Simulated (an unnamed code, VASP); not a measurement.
**BAs in VASP and in the unnamed code**

```xyz
4
Lattice="3.3841 0.0000 0.0000 -1.6920 2.9307 0.0000 0.0000 0.0000 5.6006" Properties=species:S:1:pos:R:3 pbc="T T T"
B     0.0000    1.9538    2.0983
B     1.6920    0.9769    4.8986
As    0.0000    1.9538    0.0019
As    1.6920    0.9769    2.8022
```

Measurements of this composition are mostly on another form, of space group No. 216.

Alike in both runs: functional PBE; k mesh 9 × 9 × 6; occupations gaussian, width 0.02 eV; no spin polarisation.

The unnamed code relaxed the structure, and its values are those at the end. VASP's run is a single point on that final structure, the one shown.

|  | VASP | unnamed code |
| --- | --- | --- |
| version | VASP 6.6.1 | unnamed code |
| potentials or method | VASP PAW PBE potentials, release 64 (B, As) | scalar-relativistic, plane waves, PAW |
| plane-wave cutoff (eV) | 520 | 420 |
| valence electrons in the cell | 16 | 36 |

The unnamed code gave:

```
gap on the k mesh at the Fermi level (eV) : 1.19
least direct gap on the mesh (eV)         : 2.07
pressure (GPa)                            : 0.0
```

Q: What did VASP give for the same quantities?

A: gap on the k mesh at the Fermi level (eV): 1.18; least direct gap on the mesh (eV): 2.07; pressure (GPa): 0.6.

With one functional, cell and mesh, what is left measures potentials, basis and numerics. The two sets of potentials don't hold the same shells in valence.

Caveats: an odd mesh through Γ misses points on the zone boundary, where band edges often lie.
